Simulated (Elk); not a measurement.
Fe: levels along high-symmetry lines

```yaml
crystal:
  lattice:
    - [1.70008, -1.72624, 0.00000]
    - [1.70008, 1.72624, 0.00000]
    - [0.00000, 0.00000, 3.70970]
  atoms:
    - { symbol: Fe, position: [0.50000, 0.50000, 0.50000] }
    - { symbol: Fe, position: [0.00000, 0.00000, 0.00000] }
```

Atom numbers follow the list: Fe1, Fe2.

Conventional cell: a = 3.400 Å, b = 3.452 Å, c = 3.710 Å, α = 90.00°, β = 90.00°, γ = 90.00°. Fe (atom 1) has 12 Fe at 2.42 to 2.53 Å as nearest neighbours.

The cell is the one relaxed in the Materials Project (mp-1271128), not relaxed further here; entries there can be hypothetical.

Runs of this kind can end on a higher state of the open shell or of the magnetic order, so this needn't be the ground state of the method.

The calculation used DFT, PBE, all-electron APW+lo, Dirac cores, scalar-relativistic bands in Elk 11.2.3 with local patches.

Sampling and basis: a Γ-centred 13×13×9 k mesh, Fermi–Dirac smearing of 0.0272 eV, R·Kmax = 8 on the mean sphere radius, lmax = 10, spin-polarised from start moments Fe1 down, Fe2 up, ending with a cell moment of 0.00 μB; no run of a second program bears this one out, and levels, gaps and moments can depend on Elk's basis and start.

Points in fractions of the reciprocal vectors of this cell: Γ (0, 0, 0), Y (-0.5, 0.5, 0), C0 (-0.282, 0.718, 0), A0 (0.282, 0.282, 1), Z (0, 0, 1), B0 (-0.291, 0.291, 1), D0 (0.291, 0.709, 0), T (0.5, 0.5, 0), G0 (0.5, 0.5, 0.482). The path joins them by straight lines in the order Γ–Y–C0–A0–Z–B0–D0–T–G0; legs that retrace an earlier one aren't tabulated. Energies are in eV from the Fermi level.

Problem. List the spin-up levels at B0 between -8 and 6 eV.

Solution. -5.34, -3.92, -3.46, -3.38, -2.06, -1.39, -0.22, -0.17, 0.25, 0.32, 0.96.

Problem. List the spin-up levels at D0 between -8 and 6 eV.

Solution. -5.34, -3.92, -3.46, -3.38, -2.06, -1.39, -0.22, -0.17, 0.25, 0.32, 0.96.

Problem. List the spin-down levels at T between -8 and 6 eV.

Solution. -5.32, -4.51, -4.26, -4.21, 0.33, 0.63, 0.82, 0.85, 1.04, 1.74, 3.15, 3.55.

Problem. What is the band gap?

Solution. none: bands cross the Fermi level, a metal.

Timing: the Elk run behind this (2 atoms in its input) took 15 min of wall time on one thread (processor not recorded). Launch command: `OMP_NUM_THREADS=1 elk`.
